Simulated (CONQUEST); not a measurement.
# TePb under changes of volume

One of the cells (33.730 Å³/atom); the others are scaled copies at fixed shape and fractional positions:

```
CELL_PARAMETERS angstrom
4.56932 0.00000 0.00000
0.00000 4.56932 0.00000
0.00000 0.00000 6.46200
ATOMIC_POSITIONS crystal
Pb 0.00000 0.00000 0.00000
Pb 0.50000 0.50000 0.50000
Te 0.00000 0.00000 0.50000
Te 0.50000 0.50000 0.00000
```

```yaml
Program: CONQUEST 1.3
Functional: PBE
Potentials_or_basis: PseudoDojo NC PBE, DZP, grid of 48 × 48 × 64 points
k_mesh: 6 × 6 × 4
Occupations: fermi-dirac, width 0.05 eV
Spin: no spin polarisation
```

| volume (Å³/atom) | energy over the lowest point (meV/atom) | pressure (GPa) | gap on the mesh (eV) |
| --- | --- | --- | --- |
| 31.706 | 63.67 | 5.8 | 0.67 |
| 32.380 | ? | ? | ? |
| 33.055 | 25.37 | 3.4 | 0.77 |
| 33.730 | 13.15 | 2.4 | 0.81 |
| 34.404 | 5.10 | 1.4 | 0.85 |
| 35.079 | 0.95 | 0.5 | 0.88 |
| 35.753 | 0.00 | -0.1 | 0.91 |

**Question.** What does the run at 32.380 Å³/atom give?

**Answer.** Energy over the lowest point 41.83 meV/atom; pressure 4.5 GPa; gap on the mesh 0.72 eV.

Worked out: A Birch-Murnaghan fit of order 3 (a polynomial in V^(-2/3)) to the other rows has its minimum at 35.59 Å³/atom with B0 = V·E''(V) = 40 GPa and B' = 3.9. It gives 42.03 meV/atom at 32.380 Å³/atom, against the run's 41.83, and -dE/dV = 4.5 GPa, against 4.5. A parabola through the other rows of the gap, of slope 2.38 eV per unit of ln V there, gives 0.72 eV, against the run's 0.72.

Energies are extrapolated to zero smearing.

Caveats: spin-orbit coupling is left out, which as a rule narrows the gap of such compounds by several tenths of an eV; the basis of atomic orbitals isn't converged, which shifts pressures, moduli and gaps; the run breaks the cell's symmetry a little (some runs).

A mesh can miss the band edges.

Timing: 7 timed runs behind this (PBE equation of state) needed 43 to 47 s of wall time each (median 46 s), on one thread of Intel Xeon 6975P-C (Granite Rapids). Launch command: `Conquest`. The hosts were shared with other jobs.
